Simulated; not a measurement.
ScCu:

```xyz
2
Lattice="3.2560 0.0000 0.0000 0.0000 3.2560 0.0000 0.0000 0.0000 3.2560" Properties=species:S:1:pos:R:3 pbc="T T T"
Cu    0.0000    0.0000    0.0000
Sc    1.6280    1.6280    1.6280
```

Base run:

| Item | Value |
| --- | --- |
| Program | unnamed code |
| Functional | RPBE |
| Potentials or basis | all-electron LAPW, scalar-relativistic |
| Cutoff | 230 eV (chosen from the basis error) |
| Basis error allowed | 0.001 eV/atom |
| k mesh | 8 × 8 × 8 |
| Occupations | gaussian, width 0.02 eV |
| Spin | no spin polarisation |

Its results: band gap on the k mesh none (metal or under the smearing width); pressure 3.2 GPa.

Problem. The run is repeated on the same cell with these changes: functional from RPBE to PBEsol. What comes out?

Solution. Band gap on the k mesh none (metal or under the smearing width); pressure -3.9 GPa.

PBEsol binds more tightly than RPBE, so the same cell stands under less pressure.

Wall-clock times with 2 atoms in the input: PBEsol single point, 7.4 s; RPBE single point, 7.7 s. They ran on one thread of Intel Xeon at 2.7 GHz. This isn't a like-for-like benchmark. The hosts were shared, so the times are rough. The program was a development build.
